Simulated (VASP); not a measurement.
Runs of VASP 6.6.1 on KNbO3. It takes space group Pm-3m (No. 221, cubic). The conventional cell has a = 4.029 Å, b = 4.029 Å, c = 4.029 Å, α = 90.00°, β = 90.00°, γ = 90.00°. Nb (site symmetry m-3m) is surrounded by 6 O at 2.01 Å. K (site symmetry m-3m) has 12 O at 2.85 Å as nearest neighbours. O (site symmetry 4/mmm) has 2 Nb at 2.01 Å as nearest neighbours. Measurements of this composition are mostly on another form, of space group No. 38.

```csv
task,level,potentials or basis,spin,cell,cutoff (eV),smearing,optimiser,other keys,gap on the mesh (eV),pressure (GPa)
single point,LDA,"VASP PAW LDA potentials, release 54 (Nb_sv, K_sv, O)",off,as given,520,gaussian 0.02 eV,-,-,1.48,-10.0
band structure,revPBE+D3,"VASP PAW PBE potentials, release 64 (Nb_sv_GW, K_sv_GW, O_GW)",off,as given,600,gaussian 0.01 eV,-,EDIFF = 1e-05,1.60,-
hyperfine couplings,vdW-DF,"VASP PAW PBE potentials, release 64 (Nb_pv, K_sv, O)","collinear, ferromagnetic start",as given,600,gaussian 0.01 eV,-,ENCUT = 600; AMIX = 0.2,1.60,(a)
relaxation of the atoms,RPBE,"VASP PAW PBE potentials, release 64 (Nb_pv, K_pv, O)",off,atoms relaxed from: volume scaled by 1.08,500,gaussian 0.05 eV,BFGS,-,1.38,-4.3
```

Alike in all rows: k mesh 7 × 7 × 7.

Question: Estimate the missing entries.

Answer: (a) 8.2.

Caveats: an odd mesh through Γ misses points on the zone boundary, where band edges often lie (some runs); the PAW data sets were made with another functional, which shifts forces and pressure a little (some runs); the relaxation stopped at its first step, so nothing moved (some runs).

A k mesh can miss the band edges, and the runs leave out spin-orbit coupling on Nb.

The runs don't all hold the same shells in valence.

Runs at the PBE level aren't shown here.

Time and hardware: 4 timed runs behind this (inputs of 5 atoms) took 16 to 85 s of wall time each, on one MPI rank of Intel Xeon 6975P-C (Granite Rapids). Of these: LDA single point, 16 s; RPBE relaxation, 17 s; revPBE+D3 band structure, 52 s. Launch command of the longest: `mpirun -np 1 vasp_std > vasp.out`. The times give a sense of scale, and aren't a controlled comparison. The hosts were shared with other jobs.
